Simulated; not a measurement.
Compressing SrFeO$_{3}$: a fit and a missing row

SrFeO$_{3}$, Pm-3m, a = 3.828 Å. The structure is a Materials Project entry; whether it is the stable form wasn't checked. The program: r2SCAN, PAW, 500 eV, Γ-centred 10×10×10 mesh on 5 atoms, Gaussian smearing 0.10 eV; collinear spin, largest moment 3.2 μB. Symmetry fixes shape and atoms, so the cell is only scaled; pressure is positive in compression.

| V (Å³/atom) | P (GPa) |
| --- | --- |
| 9.869 | ? |
| 10.206 | 17.42 |
| 10.542 | 10.43 |
| 10.879 | 4.79 |
| 11.215 | 0.00 |
| 11.551 | -4.53 |
| 11.888 | -8.48 |
| 12.336 | -13.00 |

Problem. Take V0 = 11.215 Å³/atom, fit the third-order Birch–Murnaghan form to the other rows, and predict the missing pressure.

Solution. With the Eulerian strain f = ½[(V0/V)^(2/3) − 1] and y = P/[3f(1 + 2f)^(5/2)], the form is the line y = B0 + 1.5 B0 (B0′ − 4) f. Rows (f, y): 0.03243, 153.0; 0.02106, 148.9; 0.01024, 148.2; -0.00974, 162.8; -0.01905, 163.5; -0.03077, 165.1. Means f = 0.0006950, y = 156.92; Σ(Δf)² = 0.003002, ΣΔfΔy = -0.8196; the slope is their ratio. y = 157.1 − 273.0 f GPa, so B0 = 157.1 GPa and B0′ = 4 + 2 × (-273.0)/(3 × 157.1) = 2.84. At V = 9.869, f = 0.04449, y = 144.95 and P = 23.94 GPa. The run gave 26.42 GPa, so the fit is 2.48 GPa too low, 6.3 % of the span of the series, against an rms of 0.25 GPa on the fitted rows. The row lies outside the fitted range. A fourth-order term fitted to the same rows gives P = 24.94 GPa at this row's volume (the line 23.94, the run 26.42), which recovers part of the miss. The records add, with no proof that it causes the miss: the largest moment runs from 2.76 to 3.34 μB along the series.

The largest moment runs from 2.76 to 3.34 μB along the series, so B0 and B0′ hold the change of the moment too.

The state reached may not be the lowest one. The cell holds one magnetic atom, so it can only be ferromagnetic; an antiferromagnetic order may lie lower.

Symmetry holds off the tilts and polar distortions that many cubic perovskites undergo.

Cost: 8 runs of about 14 core-minutes in all, on Intel Xeon Processor @ 2.50GHz (Skylake/Cascade Lake) (shared hosts).